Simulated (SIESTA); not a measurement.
Runs of SIESTA 5.4.2 on Ta2C. Symmetry: P-3m1, No. 164, trigonal system. The conventional cell has a = 3.106 Å, b = 3.106 Å, c = 4.946 Å, α = 90.00°, β = 90.00°, γ = 120.00°. Ta (site symmetry 3m) has 3 C at 2.18 Å as nearest neighbours. Around C (site symmetry -3m) lie 6 Ta at 2.18 Å. 

```tsv
task	level	potentials or basis	spin	cell	k mesh	energy shift	gap on the mesh (eV)	pressure (GPa)	largest force (eV/Å)
single point	PBE	PseudoDojo 0.4 standard (PBE files), DZP (energy shift 0.002 Ry)	off	as given	10 × 10 × 6	0.002 Ry	none	(a)	0.53
band structure	optB88-vdW	PseudoDojo 0.4 standard (PBE files, fully relativistic), SZ (energy shift 0.01 Ry)	non-collinear, antiferromagnetic start, SOC	cell strained at random at fixed volume	8 × 8 × 4	0.01 Ry	none	-16.7	1.86
single point	PBE	PseudoDojo 0.4 standard (PBE files), DZP (energy shift 0.002 Ry)	off	atoms moved at random, drawn with an rms of 0.05 Å	10 × 10 × 6	0.002 Ry	none	5.0	0.57
band structure	vdW-DF-C09	PseudoDojo 0.4 standard (PBE files), DZP (energy shift 0.002 Ry)	off	atoms moved at random, drawn with an rms of 0.1 Å	10 × 10 × 6	0.002 Ry	none	-2.5	1.00
```

Alike in all rows: smearing fermi-dirac 0.05 eV; grid cutoff 800 Ry.

Fill in the values left out.

(a) 5.5.

Caveats: the basis of atomic orbitals isn't converged, which shifts pressures, moduli and gaps; semicore shells carry a single zeta, which can move pressures by several GPa and volumes by a few percent (some runs); the potentials were made for another functional, which shifts forces and pressure (some runs); the basis has no polarisation orbitals (some runs); short orbitals over semicore shells can move pressures by several GPa (some runs); spin-orbit coupling is left out, which moves the levels of the heavy elements (some runs).

A k mesh can miss the band edges, and rows without SOC leave out spin-orbit coupling on Ta.

A gap of «none» marks a metal or a gap under the smearing width.

Wall times with 3 atoms in the input: optB88-vdW band structure with spin-orbit coupling, 64 s; PBE single point (2 runs), 1.8 min each; vdW-DF-C09 band structure, 2.2 min. They ran on one thread of Arm Neoverse V2. Launch command of the longest: `siesta < Ta2C.fdf > Ta2C.out 2>&1`. Each time covers all that its run computed. The hosts were shared with other jobs, which can slow a run.
